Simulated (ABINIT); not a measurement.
# Te2Pd (Merenskyite) (P-3m1) in ABINIT: settings compared

One crystal, Te2Pd (Merenskyite), is run at these levels: PBEsol, LDA; tasks: band structure.

All numbers are computed with ABINIT 10.8.3 (patched build); they aren't measurements. Logs are shortened: lines on timing, memory, paths and dates and some standing lists are left out, and cuts for length are marked. The log counts tension as positive stress, the text compression.

## Step 1: The structure

It takes space group P-3m1 (No. 164, trigonal). Conventional cell: a = 4.037 Å, b = 4.037 Å, c = 5.126 Å, α = 90.00°, β = 90.00°, γ = 120.00°. Around Te (site symmetry 3m) lie 3 Pd at 2.66 Å. Pd (site symmetry -3m) is surrounded by 6 Te at 2.66 Å.

## Step 2: Band structure, PBEsol

The input, run.abi:

```
# Datasets: ground state, then fixed potential
ndtset 2

# Pseudopotentials
pp_dirpath "./"
pseudos "Te.GGA_PBE-JTH.xml, Pd.GGA_PBE-JTH.xml"

# Structure
acell 3*1.0
rprim
     7.6278795021     0.0000000000     0.0000000000
    -3.8139397510     6.6059374258     0.0000000000
     0.0000000000     0.0000000000     9.6871140601
ntypat 2
znucl 52 46
natom 3
typat 1 1 2
xcart
     3.8139397514     2.2019791417     7.2653355450
    -0.0000000004     4.4039582841     2.4217785150
     0.0000000000     0.0000000000     0.0000000000

# Plane-wave basis
ecut 23.0
pawecutdg 45.0

# Exchange and correlation
ixc -116133

# Bands and occupations
occopt 3
tsmear 0.05 eV

# SCF cycle
nstep 100

# Output
iomode 3
prtwf 0
prteig 0
prtebands 0
prtden1 1

# Dataset 1
kptopt1 1
ngkpt1 8 8 5
nshiftk1 1
shiftk1 0.0 0.0 0.0
nband1 19
tolvrs1 1.0e-9

# Dataset 2: bands along G-M-K-G-A-L-H-A
iscf2 -2
getden2 1
nband2 23
nbdbuf2 2
tolwfr2 1.0e-12
kptopt2 -7
ndivsm2 6
prteig2 1
kptbounds2
     0.0000000000     0.0000000000     0.0000000000
     0.5000000000     0.0000000000     0.0000000000
     0.3333333333     0.3333333333     0.0000000000
     0.0000000000     0.0000000000     0.0000000000
     0.0000000000     0.0000000000     0.5000000000
     0.5000000000     0.0000000000     0.5000000000
     0.3333333333     0.3333333333     0.5000000000
     0.0000000000     0.0000000000     0.5000000000
```

Potentials or basis: JTH PAW PBE v2.0.

Command:

```console
abinit run.abi > log 2>&1
```

run.abo:

```text
.Version 10.8.3 of ABINIT
 DATASET    1 : space group P-3 m 1 (#164); Bravais hP (primitive hexag.)
================================================================================
 Values of the parameters that define the memory need for DATASET  1.
     intxc =       0    ionmov =       0      iscf =      17    lmnmax =      18
     lnmax =       6     mgfft =      45  mpssoang =       3    mqgrid =    3001
     natom =       3  nloc_mem =       2    nspden =       1   nspinor =       1
    nsppol =       1      nsym =      12    n1xccc =       1    ntypat =       2
    occopt =       3   xclevel =       2
       mpw =        2582          nfft =       58320          nkpt =          40
 PAW method is used; the additional fine FFT grid is defined by:
   mgfftf=        60    nfftf =    138240
================================================================================
================================================================================

 DATASET    2 : space group P-3 m 1 (#164); Bravais hP (primitive hexag.)
================================================================================
 Values of the parameters that define the memory need for DATASET  2.
     intxc =       0    ionmov =       0      iscf =      -2    lmnmax =      18
     lnmax =       6     mgfft =      45  mpssoang =       3    mqgrid =    3001
     natom =       3  nloc_mem =       2    nspden =       1   nspinor =       1
    nsppol =       1      nsym =      12    n1xccc =       1    ntypat =       2
    occopt =       3   xclevel =       2
       mpw =        2605          nfft =       58320          nkpt =          64
 PAW method is used; the additional fine FFT grid is defined by:
   mgfftf=        60    nfftf =    138240
================================================================================
================================================================================

--------------------------------------------------------------------------------
------------- Echo of variables that govern the present computation ------------
--------------------------------------------------------------------------------
 -outvars: echo values of preprocessed input variables --------
            acell      1.0000000000E+00  1.0000000000E+00  1.0000000000E+00 Bohr
              amu      1.27600000E+02  1.06420000E+02
             ecut      2.30000000E+01 Hartree
           getden1          0
           getden2          1
             iscf1         17
             iscf2         -2
                       outvar_i_n : Printing only first  50 k-points.
              ixc     -116133
           jdtset        1    2
                       outvar_i_n : Printing only first  50 k-points.
           kptopt1          1
           kptopt2         -7
[... 857 lines left out ...]
 reduced coordinates (array xred) for    3 atoms
       0.666666666667      0.333333333333      0.749999999997
       0.333333333333      0.666666666667      0.250000000003
       0.000000000000      0.000000000000      0.000000000000

 cartesian coordinates (angstrom) at end:
    1      2.01824999865234     1.16523718000435     3.84464999739573
    2      0.00000000001764     2.33047436000870     1.28154999914955
    3      0.00000000000000     0.00000000000000     0.00000000000000
 length scales=  1.000000000000  1.000000000000  1.000000000000 bohr
              =  0.529177210544  0.529177210544  0.529177210544 angstroms
 Eigenvalues (hartree) for nkpt=  64  k points:
 kpt#   1, nband= 23, wtk=  1.00000, kpt=  0.0000  0.0000  0.0000 (reduced coord)
  -3.26273   -2.00628   -2.00628   -2.00115   -0.63388   -0.50804   -0.35825   -0.32936
  -0.32936   -0.26186   -0.26186   -0.21488   -0.13596   -0.13596   -0.09679   -0.09679
  -0.06388   -0.01954    0.06237    0.10864    0.10864    0.23556    0.24477
 kpt#   2, nband= 23, wtk=  1.00000, kpt=  0.0500  0.0000  0.0000 (reduced coord)
  -3.26273   -2.00628   -2.00628   -2.00115   -0.63293   -0.50859   -0.35717   -0.32883
  -0.32864   -0.26248   -0.26223   -0.21545   -0.14524   -0.14080   -0.09981   -0.09271
  -0.06377   -0.01130    0.06817    0.10424    0.11117    0.22549    0.22787
 kpt#   3, nband= 23, wtk=  1.00000, kpt=  0.1000  0.0000  0.0000 (reduced coord)
  -3.26273   -2.00629   -2.00628   -2.00115   -0.63011   -0.51023   -0.35396   -0.32727
  -0.32654   -0.26443   -0.26329   -0.21734   -0.16562   -0.15173   -0.10892   -0.08405
  -0.06388    0.00680    0.07902    0.10070    0.11839    0.19847    0.20753
 kpt#   4, nband= 23, wtk=  1.00000, kpt=  0.1500  0.0000  0.0000 (reduced coord)
  -3.26273   -2.00631   -2.00629   -2.00115   -0.62548   -0.51289   -0.34875   -0.32475
  -0.32321   -0.26813   -0.26481   -0.22137   -0.18697   -0.16487   -0.12238   -0.07458
  -0.06539    0.02299    0.07916    0.11967    0.12879    0.17359    0.19072
 kpt#   5, nband= 23, wtk=  1.00000, kpt=  0.2000  0.0000  0.0000 (reduced coord)
[... 225 lines left out ...]
  -0.28364   -0.26927   -0.26725   -0.21260   -0.18496   -0.15536   -0.13108   -0.10494
  -0.07795    0.05894    0.06274    0.10763    0.12220    0.12345    0.17505
 kpt#  62, nband= 23, wtk=  1.00000, kpt=  0.0556  0.0556  0.5000 (reduced coord)
  -3.26273   -2.00629   -2.00628   -2.00115   -0.59983   -0.57091   -0.33121   -0.32483
  -0.28284   -0.26602   -0.26518   -0.19654   -0.19086   -0.15846   -0.13199   -0.08385
  -0.07095    0.05307    0.06472    0.09636    0.11202    0.11868    0.16438
 kpt#  63, nband= 23, wtk=  1.00000, kpt=  0.0278  0.0278  0.5000 (reduced coord)
  -3.26273   -2.00628   -2.00628   -2.00115   -0.60227   -0.57198   -0.32778   -0.32607
  -0.28309   -0.26387   -0.26364   -0.19674   -0.17822   -0.15889   -0.14329   -0.06626
  -0.06231    0.04552    0.06943    0.07841    0.10314    0.13611    0.15848
 kpt#  64, nband= 23, wtk=  1.00000, kpt=  0.0000  0.0000  0.5000 (reduced coord)
  -3.26273   -2.00628   -2.00628   -2.00115   -0.60310   -0.57235   -0.32650   -0.32650
  -0.28327   -0.26312   -0.26312   -0.19905   -0.16056   -0.15887   -0.15887   -0.05874
  -0.05874    0.04095    0.07266    0.07266    0.09893    0.15661    0.15861

== END DATASET(S) ==============================================================
================================================================================

 -outvars: echo values of variables after computation  --------
            acell      1.0000000000E+00  1.0000000000E+00  1.0000000000E+00 Bohr
           etotal1    -1.4550582647E+02
            fcart1     1.6179189253E-29 -1.0105327756E-28 -1.6640836986E-02
                      -1.4708353866E-29 -6.7934976511E-30  1.6640836986E-02
                      -1.4708353866E-30  1.0784677521E-28 -0.0000000000E+00
            rprim      7.6278795021E+00  0.0000000000E+00  0.0000000000E+00
                      -3.8139397510E+00  6.6059374258E+00  0.0000000000E+00
                       0.0000000000E+00  0.0000000000E+00  9.6871140601E+00
           strten1    -1.2993712956E-04 -1.2993712931E-04 -8.8397607523E-05
                       0.0000000000E+00  0.0000000000E+00 -2.5238065479E-13
           xangst      2.0182499987E+00  1.1652371800E+00  3.8446499974E+00
                       1.7639167121E-11  2.3304743600E+00  1.2815499991E+00
                       0.0000000000E+00  0.0000000000E+00  0.0000000000E+00
             xred      6.6666666667E-01  3.3333333333E-01  7.5000000000E-01
                       3.3333333333E-01  6.6666666667E-01  2.5000000000E-01
                       0.0000000000E+00  0.0000000000E+00  0.0000000000E+00
 Calculation completed.
```

Run time: 4.1 min. Hardware: 1 thread of Arm Neoverse V2, shared host; peak memory 0.18 GiB.

Results:

| Item | Value |
| --- | --- |
| Free energy | -3959.4152 eV |
| Pressure | 3.4 GPa |
| Largest force | 0.856 eV/Å |
| Band gap on the k mesh | none (metal or under the smearing width) |
| Valence electrons inside the program's atomic spheres | Te 3.09; Pd 17.06 |

Forces in eV/Å, atoms in the order of the input:
```
Te   0.000  0.000 -0.856
Te   0.000  0.000  0.856
Pd   0.000  0.000  0.000
```

Levels at the corners of the path, in eV from the Fermi level:
```csv
point,band 12,band 13,band 14,band 15,band 16,band 17,band 18,band 19
Γ,-2.39,-0.24,-0.24,0.83,0.83,1.72,2.93,5.16
M,-3.36,-3.28,-3.02,-2.51,0.12,2.37,3.69,5.87
K,-3.54,-1.89,-1.89,-1.63,-0.38,-0.38,3.92,6.72
Γ,-2.39,-0.24,-0.24,0.83,0.83,1.72,2.93,5.16
A,-1.95,-0.91,-0.86,-0.86,1.86,1.86,4.58,5.44
L,-3.36,-3.03,-2.33,-0.40,0.38,1.23,4.74,5.18
H,-3.77,-3.40,-2.71,-2.71,2.42,2.42,7.30,7.37
A,-1.95,-0.91,-0.86,-0.86,1.86,1.86,4.58,5.44
```

Caveat: the PAW data sets were made with another functional, which shifts forces and pressure a little; spin-orbit coupling is left out, which moves the levels of the heavy elements; the cell's inner coordinates are idealised or old, which leaves forces on the atoms.

## Step 3: Band structure, LDA

run.abi, as its differences from that of step 2:

```diff
@@ -5,10 +5,10 @@
 pp_dirpath "./"
-pseudos "Te.GGA_PBE-JTH.xml, Pd.GGA_PBE-JTH.xml"
+pseudos "Te.LDA_PW-JTH.xml, Pd.LDA_PW-JTH.xml"
 
 # Structure
-acell 3*1.0
+acell 4.0365 4.0365 5.1262 Angstrom
 rprim
-     7.6278795021     0.0000000000     0.0000000000
-    -3.8139397510     6.6059374258     0.0000000000
-     0.0000000000     0.0000000000     9.6871140601
+     1.0000000000     0.0000000000     0.0000000000
+    -0.5000000000     0.8660254038     0.0000000000
+     0.0000000000     0.0000000000     1.0000000000
 ntypat 2
@@ -18,5 +18,5 @@
 xcart
-     3.8139397514     2.2019791417     7.2653355450
-    -0.0000000004     4.4039582841     2.4217785150
-     0.0000000000     0.0000000000     0.0000000000
+     2.0182500002     1.1652371807     3.8446500000
+    -0.0000000002     2.3304743617     1.2815500000
+     0.0000000000     0.0000000000     0.0000000000 Angstrom
 
@@ -27,3 +27,3 @@
 # Exchange and correlation
-ixc -116133
+ixc 7
 
@@ -41,3 +41,7 @@
 prtebands 0
+enunit 1
 prtden1 1
+prtvha1 1
+prtvclmb1 1
+prtpot1 1
 
@@ -58,4 +62,5 @@
 kptopt2 -7
-ndivsm2 6
+ndivsm2 8
 prteig2 1
+prtvol2 -3
 kptbounds2
```

Potentials or basis: JTH PAW LDA v2.0.

Command:

```console
abinit run.abi > log 2>&1
```

It took 4.4 min on 1 thread of Arm Neoverse V2, shared host; peak memory 0.17 GiB.

The run converged. Its results:

- Free energy: -3972.1050 eV
- Pressure: 1.2 GPa
- Largest force: 0.696 eV/Å
- Band gap on the k mesh: none (metal or under the smearing width)
- Valence electrons inside the program's atomic spheres: Te 3.11; Pd 17.06

Forces on the atoms (eV/Å):
```
Te   0.000  0.000 -0.696
Te   0.000  0.000  0.696
Pd   0.000  0.000  0.000
```

Stress tensor (GPa, compression positive):
```
1.37 0.00 0.00
0.00 1.37 0.00
0.00 0.00 0.80
```

Levels at the corners of the path, in eV from the Fermi level:
```
point  band 11  band 12  band 13  band 14  band 15  band 16  band 17  band 18  band 19  band 20
    Γ    -3.65    -2.37    -0.24    -0.24     0.83     0.83     1.70     2.98     5.09     6.46
    M    -3.43    -3.34    -3.25    -3.01    -2.52     0.12     2.35     3.75     5.90     6.42
    K    -4.14    -3.52    -1.87    -1.87    -1.62    -0.38    -0.38     3.94     6.75     7.79
    Γ    -3.65    -2.37    -0.24    -0.24     0.83     0.83     1.70     2.98     5.09     6.46
    A    -3.68    -1.97    -0.93    -0.87    -0.87     1.86     1.86     4.62     5.49     5.49
    L    -3.46    -3.35    -3.02    -2.31    -0.39     0.39     1.21     4.78     5.17     7.16
    H    -3.90    -3.74    -3.38    -2.69    -2.69     2.39     2.39     7.25     7.40     7.41
    A    -3.68    -1.97    -0.93    -0.87    -0.87     1.86     1.86     4.62     5.49     5.49
```

Caveat: spin-orbit coupling is left out, which moves the levels of the heavy elements; the cell's inner coordinates are idealised or old, which leaves forces on the atoms.
